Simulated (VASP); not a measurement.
Wanted: the native input for a VASP 6.6.1 run.

* Task: single point
* Functional: PBE
* Potentials or basis: VASP PAW PBE potentials, release 64 (Cu, Cl)
* Cutoff: 520 eV
* k mesh: 6 × 6 × 6
* Occupations: fermi-dirac, width 0.05 eV
* Spin: no spin polarisation
* Further INCAR settings: ALGO = Normal; EDIFF = 1e-07; NBANDS = 20

The structure of CuCl2 lies in POSCAR:

```
CuCl2
1.0
    4.5206480000      0.0000000000      0.0000000000
    0.0000000000      4.5206480000      0.0000000000
    0.0000000000      0.0000000000      4.3177120000
Cu Cl
1 2
Direct
   -0.0088300000      0.0002340000      0.0105820000
    0.0086820000      0.5000540000      0.0000230000
    0.5074080000      0.0076100000      0.0008160000
```

The cell comes from a database or a generator and needn't be the stable form of this composition.

The cell isn't the ideal one: atoms moved at random, drawn with an rms of 0.05 Å.

The input as run:

INCAR

```
SYSTEM = CuCl2
  PREC = Accurate
  ENCUT = 520
  EDIFF = 1E-7
  ISMEAR = -1
  SIGMA = 0.05
  LREAL = .FALSE.
  LASPH = .TRUE.
  NELM = 80
  ALGO = Normal
  ISIF = 2
  LWAVE = .FALSE.
  LCHARG = .FALSE.
  GGA = PE
  NBANDS = 20
```

KPOINTS

```
Automatic mesh
0
G
  6 6 6
  0 0 0
```

Potentials or basis: VASP PAW PBE potentials, release 64 (Cu, Cl).

The run is started by

```sh
$ cat potpaw_PBE.64/Cu/POTCAR potpaw_PBE.64/Cl/POTCAR > POTCAR
$ mpirun -np 1 vasp_std > vasp.out
```

Results of the run:

```
Pressure               : 0.5 GPa
Largest force          : 0.585 eV/Å
Band gap on the k mesh : none (metal or under the smearing width)
```

Caveat: an odd number of electrons without spin polarisation forces a metal; a magnetic or distorted state may lie lower; the run has no spin polarisation; semilocal functionals often make such compounds metallic where correlation or magnetic order opens a gap, which also shifts bond lengths.

Run time: 82 s on 1 thread of Intel(R) Xeon(R) 6975P-C (Granite Rapids) (shared host), peak memory 0.31 GiB.
